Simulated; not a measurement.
Crystal: YSb.

```
Sb Y
1.0
     0.00000    3.09500    3.09500
     3.09500    0.00000    3.09500
     3.09500    3.09500    0.00000
Sb Y
1 1
Cartesian
  0.0000 0.0000 0.0000
  3.0950 3.0950 3.0950
```

| Item | Value |
| --- | --- |
| Program | unnamed code |
| Task | relaxation of cell and atoms |
| Functional | RPBE |
| Potentials or basis | built-in PAW |
| Cutoff | 420 eV (not typed: the program's choice for these potentials) |
| k mesh | 8 × 8 × 8 |
| Occupations | fermi-dirac, width 0.05 eV |
| Spin | no spin polarisation |

At the start: volume 29.65 Å³/atom.

Q: Where does the relaxation end?

A: It ends after 5 steps and the volume is 30.71 Å³/atom (+3.6 %); space group Fm-3m (No. 225, to 0.05 Å).

The path:
| step | energy change (eV) | largest force (eV/Å) | volume (Å³) |
| --- | --- | --- | --- |
| 1 | 0.0000 | 0.0000 | 59.29 |
| 2 | -0.0066 | 0.0000 | 62.96 |
| 3 | -0.0133 | 0.0000 | 61.50 |
| 4 | -0.0134 | 0.0000 | 61.42 |
| 5 | -0.0136 | 0.0000 | 61.42 |

Final structure:
```cif
data_structure
_symmetry_space_group_name_H-M 'P 1'
_symmetry_Int_Tables_number 1
_cell_length_a 4.4286
_cell_length_b 4.4286
_cell_length_c 4.4286
_cell_angle_alpha 60.000
_cell_angle_beta 60.000
_cell_angle_gamma 60.000
_cell_volume 61.42
loop_
_atom_site_label
_atom_site_type_symbol
_atom_site_fract_x
_atom_site_fract_y
_atom_site_fract_z
_atom_site_occupancy
Sb1 Sb 0.00000 0.00000 0.00000 1
Y1 Y 0.50000 0.50000 0.50000 1
```

Caveat: the plane-wave basis is chosen anew once the cell has moved, so the energies of steps on either side of that aren't comparable; the PAW data sets come from PBE, with cores solved anew for the run's functional, which leaves a small shift of forces and pressure.

Timing: the RPBE cell relaxation behind this (2 atoms in its input) took 3.8 s on 2 threads of Arm Neoverse V2, with a peak memory of 0.34 GiB. The command was `dft run input.yaml --threads 2 --pin off --max-ram 5632MiB --backend cpu --events-out ev --progress --plain --runs-dir out`. The host was shared, and the program was a development build.
